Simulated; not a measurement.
Here is a calculation.

Contents of input.yaml:

```yaml
crystal:
  lattice:
    - [0.0, 2.96575, 2.96575]
    - [2.96575, 0.0, 2.96575]
    - [2.96575, 2.96575, 0.0]
  atoms:
    - { symbol: Pb, position: [0.0, 0.0, 0.0] }
    - { symbol: S, position: [0.5, 0.5, 0.5] }
kpoints:
  mp_grid: { grid: [8, 8, 8] }
  band_path:
    path:
      - [0.0, 0.0, 0.0]
      - [0.5, 0.0, 0.5]
      - [0.5, 0.25, 0.75]
      - [0.375, 0.375, 0.75]
      - [0.0, 0.0, 0.0]
      - [0.5, 0.5, 0.5]
      - [0.625, 0.25, 0.625]
      - [0.5, 0.25, 0.75]
    npoints: 10
scf:
  occupations: { method: fermi_dirac, width: 0.05 }
hamiltonian:
  xc: r2scan
  pseudopotentials: { kind: all_electron, lapw: { basis_error: 0.001 } }
output:
  forces: true
  stress: true
  eigenvalues: true
```

Potentials or basis: all-electron LAPW, scalar-relativistic.

Launch:

```bash
$ dft run input.yaml --threads 1 --pin off --max-ram 3072MiB --backend cpu --events-out ev --progress --plain --runs-dir out
```

Question: Estimate the pressure.

Answer: 1.3 GPa.

Question: Estimate the band gap on the k mesh.

Answer: 0.61 eV, direct.

Question: Predict the band gap along the path.

Answer: 0.61 eV, direct.

Levels at the corners of the path, in eV from the valence-band top:
```tsv
point	band 21	band 22	band 23	band 24	band 25	band 26	band 27	band 28	band 29	band 30
Γ	-14.23	-6.10	-2.35	-2.35	-2.35	5.55	5.55	5.55	7.08	7.08
X	-12.52	-7.36	-5.40	-3.63	-3.63	4.12	5.99	6.08	6.08	11.54
W	-12.49	-8.16	-4.62	-4.62	-1.13	2.45	4.99	4.99	8.59	8.59
K	-12.53	-8.20	-4.98	-3.12	-2.58	3.61	4.42	5.42	6.59	10.68
Γ	-14.23	-6.10	-2.35	-2.35	-2.35	5.55	5.55	5.55	7.08	7.08
L	-12.98	-9.12	-1.95	-1.95	0.00	0.61	2.17	2.17	9.15	10.49
U	-12.53	-8.20	-4.98	-3.12	-2.58	3.61	4.42	5.42	6.59	10.68
W	-12.49	-8.16	-4.62	-4.62	-1.13	2.45	4.99	4.99	8.59	8.59
```

Caveat: spin-orbit coupling is left out, which as a rule narrows the gap of such compounds by several tenths of an eV.

Cost: a run of the r2SCAN band structure behind this (2 atoms in its input) needed 15 s of wall time on one thread of Arm Neoverse V1, with a peak memory of 0.35 GiB. The host was shared, and the program was a development build.
